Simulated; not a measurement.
**Monolayer Ti2Te2P: relaxation and tunnelling images**

Aim: relax monolayer Ti2Te2P, then simulate its STM images at several biases.

Method: DFT PBE+D3(BJ), scalar-relativistic, plane waves, PAW.

## 1. Starting point

It takes space group P-3m1 (No. 164, trigonal). Conventional cell: a = 3.650 Å, b = 3.650 Å, c = 24.270 Å, α = 90.00°, β = 90.00°, γ = 120.00°. Te (site symmetry 3m) has 3 Ti at 2.78 Å as nearest neighbours. Ti (site symmetry 3m) has 3 P at 2.49 Å and 3 Te at 2.78 Å as nearest neighbours. Around P (site symmetry -3m) lie 6 Ti at 2.49 Å.

Coordinates:

```xyz
5
Lattice="3.6504 0.0000 0.0000 -1.8252 3.1613 0.0000 0.0000 0.0000 24.2698" Properties=species:S:1:pos:R:3 pbc="T T T"
Te    0.0000    0.0000    9.0000
Ti    0.0000    2.1075   10.8072
P     1.8252    1.0538   12.1349
Ti    0.0000    0.0000   13.4626
Te    0.0000    2.1075   15.2698
```

Free-standing sheet.

## 2. Relaxing the sheet and its cell in the plane

File input.yaml:

```yaml
crystal:
  lattice:
    - [3.65035886, 0.0, 0.0]
    - [-1.82517943, 3.16130351, 0.0]
    - [0.0, 0.0, 24.2698156586]
  atoms:
    - { symbol: Te, position: [0.0, 0.0, 0.3708309996] }
    - { symbol: Ti, position: [0.33333333, 0.66666667, 0.4452939698] }
    - { symbol: P, position: [0.66666667, 0.33333333, 0.5] }
    - { symbol: Ti, position: [0.0, 0.0, 0.5547060302] }
    - { symbol: Te, position: [0.33333333, 0.66666667, 0.6291690004] }
basis:
  ecutwfc: 420
  fft_grid_basis: typed
kpoints:
  mp_grid: { grid: [12, 12, 1] }
hamiltonian:
  xc: pbe
  dispersion: d3bj
scf:
  occupations: { method: gaussian, width: 0.05 }
output:
  forces: true
  eigenvalues: true
  stress: true
efield:
  axis: 3
  dipole_correction: true
  ramp_width: 0.04
relax:
  adjacent_minimum: "off"
  f_tol: 0.02
  max_steps: 60
  cell: { fix: [c, alpha, beta], stress_tol: 0.05 }
```

Launch:

```sh
$ dft run input.yaml --threads 1 --pin off --max-ram 2211MiB --backend cpu --events-out ev --progress --plain --runs-dir out
```

Standard output (excerpt; [...] marks lines left out):

```text
Warning: RAYON_NUM_THREADS=1 ignored (pool sized by the plan → 1); use --threads N
[...]
Pseudopotentials: kind: paw
Pseudopotential: Te, paw, valence charge 16, recommended cutoff 420 eV (normal), Te.paw
Pseudopotential: Ti, paw, valence charge 12, recommended cutoff 420 eV (normal), Ti.paw
Pseudopotential: P, paw, valence charge 5, recommended cutoff 420 eV (normal), P.paw
Functional definition: PBE
[...]
Crystal: 5 atoms, lattice volume = 280.071 Å³
Basis set: ecut = 420 eV, 5397 PW (Γ), exchange–correlation on 50×50×360 points (8 copies of the dense FFT grid, shifted against one another)
Bands: 37, of which v1, the nominal top of the filled ones, is band 31 counted from 1 (30 counted from 0)
Symmetry: 6 space group operations
k-points: 19 of 144 (time reversal used)
[...]
SCF iter   1: F=—  HF=-19721.707709 eV  |F-HF|=—  |Δ(HF+E_count)|=         —  Δρ=1.82e-3  dr2=2.23e-2  ethr=1.77e-3  p=0.000 e·Å  D=3.95e-15 V/Å  ΔV_dip=-0.00 eV  dr2_dipole=4.31e-8  V_vac-E_F(+/−)=4.86/4.86 eV  ⟨swp⟩=9.1  Hψ=3302  notcnv=0
[...]
relax step   1: F+E_penalty+E_count = -19721.70679344 eV  Δ(F+E_penalty+E_count) = +0.000e0 eV  max|allowed force component| = 3.129e-1 eV/Å  Δτ_max = 0.0000 Å  P = -1.025 GPa  Ω = 280.071 Å³  fix = [c, alpha, beta]  reactions: c -0.524 GPa  (7 SCF iters, dr2 threshold 1.00e-7 eV, accepted)
[...]
Work function:   Φ+ = 4.8408 eV   Φ− = 4.8408 eV
Levels:          The Fermi level and band energies are counted from a zero that moves with the ramp; work functions are not
[...]
--- Forces (eV/Å), atoms counted from 1 ---
  atom   1  Te     0.00000000    -0.00000000    -0.00175440
  atom   2  Ti     0.00000000     0.00000000     0.00428489
  atom   3  P      0.00000000     0.00000000    -0.00000022
  atom   4  Ti     0.00000000    -0.00000000    -0.00428534
  atom   5  Te     0.00000000     0.00000000     0.00175520
[...]
--- Stress (GPa, compression-positive) ---
       -0.000569       0.000000       0.000000
        0.000000      -0.000569       0.000000
        0.000000       0.000000      -0.006819
  P = ⅓ Tr σ = -0.0027 GPa (-0.027 kbar)
--- Band table (eV; the first three rows and the last of 19) ---
[...]
--- Relaxed structure (4 steps of the walk, 4 accepted, 1 SCFs on fresh bases) ---
  F+E_penalty+E_count = -19721.75204264 eV   max|allowed force component| = 4.285e-3 eV/Å   (the final SCF, on the basis selected at the relaxed cell)
  cell:  # Å, volume = 270.3466 Å³
    - [3.5864260628078295, -2.3659888744782912e-18, -8.308328072726858e-81]
    - [-1.7932130314039147, 3.105936079186185, -5.603204327177544e-81]
    - [-5.523884044068598e-80, -7.490882508071436e-80, 24.2698156586]
  atoms:
    - { symbol: Te, position: [-3.738890309399274e-17, 1.7763568307148546e-17, 0.3703142048707604] }
    - { symbol: Ti, position: [0.3333333333333334, 0.6666666666666669, 0.44597746622061274] }
    - { symbol: P, position: [0.6666666666666666, 0.3333333333333333, 0.5000000012335465] }
    - { symbol: Ti, position: [-3.751195185302213e-17, 1.776356830714854e-17, 0.5540225352817744] }
    - { symbol: Te, position: [0.3333333333333334, 0.6666666666666669, 0.6296857923933059] }
```

Run time: 87 s. Hardware: 1 thread of Arm Neoverse V2, shared host; peak memory 0.54 GiB.

The steps of the relaxation:

```
step  energy from step 1 (eV/cell)  largest force component (eV/Å)
   1                        0.0000                          0.3129
   2                       -0.0439                          0.0885
   3                       -0.0450                          0.0583
   4                       -0.0458                          0.0042
   5                       -0.0452                          0.0043
```

Step 1 is the start. Step 5 repeats the geometry before it on a plane-wave basis chosen anew for that cell, so its energy need not be comparable with the rows above.

|  | before | after | change |
| --- | --- | --- | --- |
| a (Å) | 3.650 | 3.586 | -1.8 % |
| b (Å) | 3.650 | 3.586 | -1.8 % |
| γ (°) | 120.00 | 120.00 | +0.0 % |
| thickness between outer atoms (Å) | 6.270 | 6.295 | +0.4 % |

The cell repeats along c, and a dipole correction in the vacuum removes the field between the copies.

From the log: work function 4.84 eV.

## 3. The cell for the images

Clean surface before relaxation. Its planes from the bottom up:

```csv
plane,atoms per cell,height over the lowest (Å)
1,Te,0.00
2,Ti,1.84
3,P,3.15
4,Ti,4.46
5,Te,6.29
```

## 4. Relaxing the atoms

File input.yaml:

```yaml
crystal:
  lattice:
    - [3.5864260628, 0.0, 0.0]
    - [-1.7932130314, 3.1059360792, 0.0]
    - [0.0, 0.0, 24.2949006163]
  atoms:
    - { symbol: Te, position: [0.0, 0.0, 0.3704481093] }
    - { symbol: Ti, position: [0.3333333333, 0.6666666667, 0.4460332469] }
    - { symbol: P, position: [0.6666666667, 0.3333333333, 0.5000000026] }
    - { symbol: Ti, position: [0.0, 0.0, 0.5539667573] }
    - { symbol: Te, position: [0.3333333333, 0.6666666667, 0.6295518907] }
basis:
  ecutwfc: 420
  fft_grid_basis: typed
kpoints:
  mp_grid: { grid: [9, 9, 1] }
hamiltonian:
  xc: pbe
  dispersion: d3bj
scf:
  occupations: { method: gaussian, width: 0.05 }
output:
  forces: true
  eigenvalues: true
efield:
  axis: 3
  dipole_correction: true
  ramp_width: 0.04
relax:
  adjacent_minimum: "off"
  f_tol: 0.04
  max_steps: 40
```

Launch:

```sh
$ dft run input.yaml --threads 1 --pin off --max-ram 2211MiB --backend cpu --events-out ev --progress --plain --runs-dir out
```

Standard output:

```text
Warning: RAYON_NUM_THREADS=1 ignored (pool sized by the plan → 1); use --threads N
Engine: dft, aarch64-unknown-linux-gnu
[... 5 set-up lines as earlier in the session ...]
  parameter kappa = 0.804
  parameter beta = 0.06672455060314922
  exchange = pbe_x(kappa = kappa, mu = beta*pi^2/3)
  correlation = pbe_c(beta = beta)
Crystal: 5 atoms, lattice volume = 270.626 Å³
Basis set: ecut = 420 eV, 5211 PW (Γ), exchange–correlation on 48×48×360 points (8 copies of the dense FFT grid, shifted against one another)
Bands: 37, of which v1, the nominal top of the filled ones, is band 31 counted from 1 (30 counted from 0)
[... 1 set-up line as earlier in the session ...]
k-points: 12 of 81 (time reversal used)
Non-local potential: Te, projectors of the file, l = 0: 2, l = 1: 2, l = 2: 2, l = 3: 2
Non-local potential: Ti, projectors of the file, l = 0: 3, l = 1: 2, l = 2: 3, l = 3: 1
Non-local potential: P, projectors of the file, l = 0: 2, l = 1: 2, l = 2: 2
PAW form: soft (Blöchl's): semilocal exchange-correlation on the pseudo side does not see the compensation charge
PAW one-centre angular grid: Te, 590 points (default); XC on 64 Gauss nodes
PAW one-centre angular grid: Ti, 590 points (default); XC on 64 Gauss nodes
PAW one-centre angular grid: P, 110 points (default); XC on 64 Gauss nodes
Initial density: superposition of atomic densities (neutral atoms: chi_scale 0, normalization atom), corrected by the library's trained network
Initial wavefunctions: pseudopotential atomic-orbital guess
Functional: x = pbe(κ = 0.804, μ = 0.2195149727645171), c = pbe(β = 0.06672455060314922)
SCF iter   1: F=—  HF=-19721.759431 eV  |F-HF|=—  |Δ(HF+E_count)|=         —  Δρ=2.35e-3  dr2=3.57e-2  ethr=1.77e-3  p=-0.000 e·Å  D=-1.93e-9 V/Å  ΔV_dip=0.00 eV  dr2_dipole=2.52e-8  V_vac-E_F(+/−)=4.87/4.87 eV  ⟨swp⟩=9.1  Hψ=2099  notcnv=0
efield: sawtooth ramp at fractional position 0.9800 (placed from the atoms, in the widest stretch of the axis that holds none; the zero of the levels goes with the place), width 0.0400; the density the first Hamiltonian is built on has a dipole p = -0.000 e·Å; the dipole correction subtracts the counter field D = -1.93e-9 V/Å, which shifts the + side's vacuum level by +0.00 eV against the − side's; the planar-averaged density in the ramp window peaks in size at 1.7e-5 e/Å³
preconditioner: auto → LDOS  [metal: Δε(μ)=0.019 eV  Ē_g=6.167 eV  σ=0.050 eV  W_gap=0.21  n_scr=46 (ndim 8)  ℏωp=11.3 eV  f_vac=0.586  D(μ)=3.86/eV (n_scr^D=12)  β→1.0]
SCF iter   2: F=—  HF=-19721.756947 eV  |F-HF|=—  |Δ(HF+E_count)|=   2.48e-3  Δρ=7.42e-4  dr2=1.51e-3  ethr=5.85e-5  p=-0.000 e·Å  D=-2.31e-5 V/Å  ΔV_dip=0.00 eV  dr2_dipole=1.11e-7  V_vac-E_F(+/−)=4.87/4.87 eV  ⟨swp⟩=2.1  Hψ=735  notcnv=0  defer=15
SCF iter   3: F=—  HF=-19721.757084 eV  |F-HF|=—  |Δ(HF+E_count)|=   1.37e-4  Δρ=4.38e-4  dr2=8.87e-4  ethr=2.47e-6  p=0.000 e·Å  D=5.35e-6 V/Å  ΔV_dip=-0.00 eV  dr2_dipole=4.50e-9  V_vac-E_F(+/−)=4.90/4.90 eV  ⟨swp⟩=3.0  Hψ=846  notcnv=0  defer=15
SCF iter   4: F=—  HF=-19721.756837 eV  |F-HF|=—  |Δ(HF+E_count)|=   2.47e-4  Δρ=1.40e-4  dr2=1.04e-4  ethr=1.45e-6  p=0.000 e·Å  D=3.90e-6 V/Å  ΔV_dip=-0.00 eV  dr2_dipole=2.83e-9  V_vac-E_F(+/−)=4.90/4.90 eV  ⟨swp⟩=2.0  Hψ=723  notcnv=0  defer=15
iter 5 did not close the SCF: its close was put off for the readings that it lacked (scf_convergence_deferred on its scf_iter line)
SCF iter   5: F=-19721.756808 eV  HF=-19721.756814 eV  |F-HF|=5.63e-6  |Δ(HF+E_count)|=   2.34e-5  Δρ=3.52e-5  dr2=8.43e-6  ethr=1.70e-7  p=0.000 e·Å  D=1.32e-6 V/Å  ΔV_dip=-0.00 eV  dr2_dipole=4.22e-10  V_vac-E_F(+/−)=4.89/4.89 eV  ⟨swp⟩=2.9  Hψ=837  notcnv=0  defer=15
SCF iter   6: F=-19721.756813 eV  HF=-19721.756813 eV  |F-HF|=1.00e-7  |Δ(HF+E_count)|=   1.12e-6  Δρ=9.35e-6  dr2=4.63e-7  ethr=1.38e-8  p=0.000 e·Å  D=3.23e-7 V/Å  ΔV_dip=-0.00 eV  dr2_dipole=3.81e-11  V_vac-E_F(+/−)=4.89/4.89 eV  ⟨swp⟩=8.0  Hψ=1886  notcnv=0
SCF 1 converged in 6 iterations: F = -19721.756813 eV  dr2 = 4.63e-7
relax step   1: F+E_penalty+E_count = -19721.75681275 eV  Δ(F+E_penalty+E_count) = +0.000e0 eV  max|allowed force component| = 6.750e-2 eV/Å  Δτ_max = 0.0000 Å  (6 SCF iters, dr2 threshold 4.00e-5 eV, accepted)
Initial density: handed on by an earlier stage of this run
Initial wavefunctions: those handed on with the density
iter 1 solved again at ethr=9.41e-7 eV; its pass at ethr=3.10e-3 eV (dr2=5.74e-4 eV) is discarded
SCF iter   1: F=—  HF=-19721.756931 eV  |F-HF|=—  |Δ(HF+E_count)|=         —  Δρ=2.84e-4  dr2=5.85e-4  ethr=9.41e-7  p=0.000 e·Å  D=3.23e-7 V/Å  ΔV_dip=-0.00 eV  dr2_dipole=2.62e-11  V_vac-E_F(+/−)=4.90/4.90 eV  ⟨swp⟩=1.9  Hψ=1268  notcnv=0  defer=12
efield: sawtooth ramp at fractional position 0.9800 (handed on by an earlier solve), width 0.0400; the density the first Hamiltonian is built on has a dipole p = 0.000 e·Å; the dipole correction subtracts the counter field D = 3.23e-7 V/Å, which shifts the + side's vacuum level by -0.00 eV against the − side's; the planar-averaged density in the ramp window peaks in size at 7.6e-6 e/Å³
preconditioner: auto → LDOS  [metal: Δε(μ)=0.046 eV  Ē_g=6.154 eV  σ=0.050 eV  W_gap=0.45  n_scr=46 (ndim 8)  ℏωp=11.3 eV  f_vac=0.586  D(μ)=3.61/eV (n_scr^D=12)  β→1.0]
SCF iter   2: F=—  HF=-19721.756846 eV  |F-HF|=—  |Δ(HF+E_count)|=   8.48e-5  Δρ=6.94e-5  dr2=8.86e-6  ethr=9.41e-7  p=0.000 e·Å  D=4.29e-8 V/Å  ΔV_dip=-0.00 eV  dr2_dipole=4.92e-18  V_vac-E_F(+/−)=4.89/4.89 eV  ⟨swp⟩=2.0  Hψ=569  notcnv=0  defer=12
SCF iter   3: F=—  HF=-19721.756963 eV  |F-HF|=—  |Δ(HF+E_count)|=   1.17e-4  Δρ=2.81e-5  dr2=3.23e-6  ethr=1.45e-8  p=0.000 e·Å  D=9.15e-8 V/Å  ΔV_dip=-0.00 eV  dr2_dipole=6.16e-13  V_vac-E_F(+/−)=4.89/4.89 eV  ⟨swp⟩=3.0  Hψ=857  notcnv=0  defer=12
SCF iter   4: F=—  HF=-19721.756963 eV  |F-HF|=—  |Δ(HF+E_count)|=   4.39e-7  Δρ=7.77e-6  dr2=5.16e-7  ethr=5.30e-9  p=0.000 e·Å  D=2.70e-8 V/Å  ΔV_dip=-0.00 eV  dr2_dipole=4.72e-14  V_vac-E_F(+/−)=4.89/4.89 eV  ⟨swp⟩=2.0  Hψ=771  notcnv=0  defer=12
SCF iter   5: F=-19721.756963 eV  HF=-19721.756963 eV  |F-HF|=3.24e-8  |Δ(HF+E_count)|=   1.03e-7  Δρ=2.14e-6  dr2=2.74e-8  ethr=1.64e-10  p=0.000 e·Å  D=3.32e-8 V/Å  ΔV_dip=-0.00 eV  dr2_dipole=4.25e-13  V_vac-E_F(+/−)=4.89/4.89 eV  ⟨swp⟩=11.1  Hψ=1955  notcnv=0
SCF 2 converged in 5 iterations: F = -19721.756963 eV  dr2 = 2.74e-8
relax step   2: F+E_penalty+E_count = -19721.75696280 eV  Δ(F+E_penalty+E_count) = -1.500e-4 eV  max|allowed force component| = 3.525e-2 eV/Å  Δτ_max = 0.0046 Å  (5 SCF iters, accepted)
SCF converged after 5 iterations
Free energy (F): -19721.756963 eV
Harris-Foulkes:  -19721.756963 eV  (|F-HF|=3.24e-8)
Internal energy: -19721.752420 eV  (E = F + TS)
E sigma→0 (E₀):  -19721.754691 eV
Entropy (-TS):   -0.004543 eV (-0.909 meV/atom)
Fermi energy:    1.538898 eV
Dipole field:    D = -0.000001 V/Å  (p = -0.000001 e·Å, saw-weighted, corrected)
Work function:   Φ+ = 4.8930 eV   Φ− = 4.8930 eV
Levels:          The Fermi level and band energies are counted from a zero that moves with the ramp; work functions are not
--- Per-component energies (eV) ---
  E_band       = -1375.151025
  E_kinetic    = 982.149926
  E_local      = -55371.634282  (includes V_loc(G=0)·N_el)
  E_nonlocal   = -570.130090
  E_hartree    = 27606.058581
  E_xc         = -508.643451
  E_vxc        = -517.810898  (∫ρ·V_xc dr)
  E_paw        = -11989.787402  (= ΣΔE_a)
  E_vpaw       = -1109.848988  (= ΣTr[D̂ρ^β])
  E_aug_tail   = -0.000148  (compensation charges beyond the density's cutoff)
  E_efield     = 0.000000  (sawtooth field / dipole correction)
  E_vefield    = 0.000000  (∫n·V_field dr)
  E_ewald      = 20132.472437
  E_disp       = -2.237991  (pairwise vdW)
  E_smearing   = -0.004543  (= −TS)
  E_closure    = -0.000000  (closes the sum)
  Σ components = -19721.756963   (vs F -19721.756963, Δ=0.00e0)
--- Forces (eV/Å), atoms counted from 1 ---
  atom   1  Te     0.00000000     0.00000000     0.03524651
  atom   2  Ti     0.00000000    -0.00000000    -0.03117780
  atom   3  P      0.00000000     0.00000000     0.00000485
  atom   4  Ti     0.00000000     0.00000000     0.03117677
  atom   5  Te    -0.00000000    -0.00000000    -0.03525027
  max |Σ_I F_I| component: 5.74e-8 eV/Å
--- Band table (eV; the first three rows and the last of 12) ---
  k-point 0: bands = ["-55.5255", "-55.5129", "-34.8423", "-34.8423", "-34.8423", "-34.8423", "-34.7857", "-34.7857", "-34.7857", "-34.7857", "-34.7679", "-34.7679", "-31.8491", "-31.7866", "-31.7866", "-31.7697", "-31.7697", "-31.7474", "-10.9124", "-10.3850", "-9.4226", "-3.7545", "-1.3668", "-1.2538", "-1.2538", "0.2407", "0.9913", "0.9913", "1.5043", "1.5043", "1.7485", "2.7772", "2.7772", "3.2117", "3.2117", "3.7599", "4.4059"]
  k-point 1: bands = ["-55.5244", "-55.5126", "-34.8424", "-34.8424", "-34.8404", "-34.8404", "-34.7866", "-34.7865", "-34.7860", "-34.7860", "-34.7669", "-34.7669", "-31.8455", "-31.7985", "-31.7898", "-31.7777", "-31.7707", "-31.7452", "-10.7478", "-10.2416", "-9.3438", "-3.5774", "-1.8517", "-1.2459", "-0.9409", "-0.0774", "0.7867", "1.0094", "1.1558", "1.3403", "1.6326", "2.6330", "2.6397", "2.9759", "3.4307", "3.7149", "4.0837"]
  k-point 2: bands = ["-55.5217", "-55.5117", "-34.8427", "-34.8426", "-34.8354", "-34.8354", "-34.7888", "-34.7887", "-34.7867", "-34.7867", "-34.7644", "-34.7644", "-31.8411", "-31.8243", "-31.7975", "-31.7936", "-31.7737", "-31.7435", "-10.2811", "-9.8367", "-9.1344", "-3.0985", "-2.5148", "-1.2564", "-0.9459", "-0.7601", "-0.2718", "0.4577", "0.8497", "1.1176", "1.2646", "2.4595", "2.6051", "3.1201", "3.2634", "3.7666", "3.8680"]
  k-point 11: bands = ["-55.5124", "-55.5124", "-34.8345", "-34.8345", "-34.8319", "-34.8319", "-34.7918", "-34.7918", "-34.7905", "-34.7905", "-34.7588", "-34.7588", "-31.8558", "-31.8469", "-31.8469", "-31.8117", "-31.7613", "-31.7613", "-8.7263", "-8.4573", "-8.4573", "-3.1573", "-3.1573", "-2.5695", "-2.1662", "-1.6570", "-1.6570", "-1.0123", "-0.4210", "-0.4210", "2.4419", "2.5797", "2.5797", "3.3242", "3.3242", "3.4810", "4.2025"]
--- Relaxed structure (2 steps of the walk, 2 accepted, 0 SCFs on fresh bases) ---
  F+E_penalty+E_count = -19721.75696280 eV   max|allowed force component| = 3.525e-2 eV/Å
  atoms:
    - { symbol: Te, position: [-8.898932743028032e-17, 1.5494126497950507e-17, 0.370278851897386] }
    - { symbol: Ti, position: [0.33333333333333315, 0.6666666666666664, 0.4462214847146561] }
    - { symbol: P, position: [0.6666666666666666, 0.3333333333333333, 0.49999998795113715] }
    - { symbol: Ti, position: [-8.900855900539031e-17, 1.5488631762204794e-17, 0.5537785181922489] }
    - { symbol: Te, position: [0.33333333333333315, 0.6666666666666664, 0.6297211640445717] }
```

Run time: 17 s. Hardware: 1 thread of Arm Neoverse V2, shared host; peak memory 0.47 GiB.

Step by step:

| step | energy from step 1 (eV/cell) | largest force component (eV/Å) |
| --- | --- | --- |
| 1 | 0.0000 | 0.0675 |
| 2 | -0.0001 | 0.0352 |

Step 1 is the start.

Read from this run: work function 4.89 eV.

[end of part 1 of 2]
